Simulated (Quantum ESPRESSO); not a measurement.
# ScGa3 under changes of volume

One of the cells (17.167 Å³/atom); the others are scaled copies at fixed shape and fractional positions:

```xyz
4
Lattice="4.0950 0.0000 0.0000 0.0000 4.0950 0.0000 0.0000 0.0000 4.0950" Properties=species:S:1:pos:R:3 pbc="T T T"
Ga    2.0475    2.0475    0.0000
Ga    2.0475    0.0000    2.0475
Ga    0.0000    2.0475    2.0475
Sc    0.0000    0.0000    0.0000
```

* Program: Quantum ESPRESSO 7.5
* Functional: rev-vdW-DF2
* Potentials or basis: PseudoDojo 0.4.1 SR PBE standard
* Cutoff: 1088 eV
* Density cutoff: 4354 eV
* k mesh: 5 × 5 × 5
* Occupations: fermi-dirac, width 0.05 eV
* Spin: no spin polarisation

```tsv
volume (Å³/atom)	energy over the lowest point (meV/atom)	pressure (GPa)
16.137	11.73	4.6
16.481	3.84	2.6
16.824	?	?
17.167	0.00	-0.8
17.511	3.26	-2.2
17.854	9.48	-3.4
18.197	18.31	-4.5
```

Task: What does the run at 16.824 Å³/atom give?

Result: Energy over the lowest point 0.06 meV/atom; pressure 0.8 GPa.

Worked out: A Birch-Murnaghan fit of order 3 (a polynomial in V^(-2/3)) to the other rows has its minimum at 17.00 Å³/atom with B0 = V·E''(V) = 81 GPa and B' = 4.5. It gives 0.08 meV/atom at 16.824 Å³/atom, against the run's 0.06, and -dE/dV = 0.9 GPa, against 0.8.

Energies are extrapolated to zero smearing.

Caveats: the potentials were made for another functional, which shifts forces and pressure.

Run times: 7 timed runs behind this (rev-vdW-DF2 single point; inputs of 4 atoms) took 75 to 78 s of wall time each (median 77 s), on one thread of Intel Xeon 6975P-C (Granite Rapids). Launch command: `OMP_NUM_THREADS=1 pw.x -in pw.in > pw.out`. The hosts were shared, so the times are rough.
